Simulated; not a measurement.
# A run on ScAl₂ that went wrong

The input below was meant for crystalline ScAl₂, with r2SCAN, plane waves and PAW.

```yaml
crystal:
  lattice:
    - [0.0, 3.7776526849, 3.7776526849]
    - [3.7776526849, 0.0, 3.7776526849]
    - [3.7776526849, 3.7776526849, 0.0]
  atoms:
    - { symbol: Sc, position: [0.5, 0.5, 0.5] }
    - { symbol: Sc, position: [0.75, 0.75, 0.75] }
    - { symbol: Al, position: [0.125, 0.125, 0.125] }
    - { symbol: Al, position: [0.625, 0.125, 0.125] }
    - { symbol: Al, position: [0.125, 0.625, 0.125] }
    - { symbol: Al, position: [0.125, 0.125, 0.625] }
basis:
  ecutwfc: 500
kpoints:
  mp_grid: { grid: [8, 8, 8] }
hamiltonian:
  xc: r2scan
scf:
  occupations: { method: gaussian, width: 0.1 }
  max_iter: 2
  convergence: { accept_max_iter: true }
  initial_density: { chi_scale: 0, normalization: atom }
output:
  forces: true
  stress: true
  eigenvalues: true
```

Command:

```bash
dft run input.yaml --threads 1 --pin off --max-ram 2560MiB --backend cpu --events-out ev --progress --plain --runs-dir out
```

Output, shortened (HF is the Harris–Foulkes energy, dr2 the density residual in eV):

```text
Warning: output.stress: scf.convergence.accept_max_iter lets an SCF close with its threshold on dr2 unmet. What such a close leaves in the stress no threshold then bounds, and a free energy that looks settled does not show it. To mend it, remove scf.convergence.accept_max_iter
Pseudopotential: Sc, paw, valence charge 11, recommended cutoff 500 eV (meta_gga)
Pseudopotential: Al, paw, valence charge 3, recommended cutoff 500 eV (meta_gga)
Crystal: 6 atoms, lattice volume = 107.819 Å³
Basis set: ecut = 500 eV, 2733 PW (Γ), exchange–correlation on 160×160×160 points (64 copies of the dense FFT grid, shifted against one another)
Bands: 23, of which v1, the nominal top of the filled ones, is band 17 counted from 1 (16 counted from 0)
Symmetry: 48 space group operations
Space group: Fd-3m (ITA 227), of the structure as read, at distance tolerance 4.8e-5 Å
k-points: 29 of 512
PAW frozen core: Sc, regenerated for the run's functional (the file was generated under x = pbe(κ = 0.804, μ = 0.2195), c = pbe(β = 0.0667))
PAW frozen core: Al, regenerated for the run's functional (the file was generated under x = pbe(κ = 0.804, μ = 0.2195), c = pbe(β = 0.0667))
Initial density: superposition of atomic densities
SCF iter   1: HF=-6446.120710 eV  Δρ=3.29e-2  dr2=1.76e0  dr2_τ=4.03e-2
SCF iter   2: F=-6445.987069 eV  HF=-6446.058373 eV  Δρ=1.66e-2  dr2=3.41e-1  dr2_τ=1.06e-2
stopped at the declared iteration budget: scf.max_iter = 2 spent with dr2 = 3.4e-1 eV against the standard gate 1.0e-7 eV (scf.convergence.accept_max_iter; the run is reported unconverged — every observable carries the unconverged density's error)
SCF 1 stopped at its iteration budget after 2 iterations (unconverged): F = -6445.987069 eV  dr2 = 3.41e-1
SCF stopped at the declared iteration budget after 2 iterations (unconverged)
the last check of whether an eigenvalue changes by more than its tolerance under the output density was not made (not_closed_by_the_thresholds)
Free energy (F): -6445.987069 eV
E sigma→0 (E₀):  -6445.975804 eV
Entropy (-TS):   -0.022530 eV (-3.755 meV/atom)
Fermi energy:    9.160605 eV
--- Forces (eV/Å), atoms counted from 1 ---
  atom   1  Sc     0.00000000    -0.00000000     0.00000000
  atom   2  Sc     0.00000000    -0.00000000     0.00000000
  atom   3  Al     0.00000000    -0.00000000    -0.00000000
  atom   4  Al    -0.00000000    -0.00000000     0.00000000
  atom   5  Al    -0.00000000    -0.00000000    -0.00000000
  atom   6  Al    -0.00000000     0.00000000     0.00000000
--- Stress (GPa, compression-positive) ---
        0.497784       0.000000       0.000000
       -0.000000       0.497784       0.000000
        0.000000      -0.000000       0.497784
  P = ⅓ Tr σ = 0.4978 GPa (4.978 kbar)
```

Question: Name the fault and the cure.

Answer: The fault is an unconverged density accepted at the iteration limit. The numbers come from a density that isn't self-consistent. The cure is a higher limit and no acceptance.

Mended input, as a difference (which also takes the starting density of the reference run):

```diff
 scf:
-  max_iter: 2
-  convergence: { accept_max_iter: true }
-  initial_density: { chi_scale: 0, normalization: atom }
```

The mended run converges, with a pressure of 0.03 GPa, no gap.

The mended run took 22 s on 1 thread of Intel(R) Xeon(R) Processor @ 2.50GHz (Skylake/Cascade Lake) (shared host), peak memory 0.68 GiB.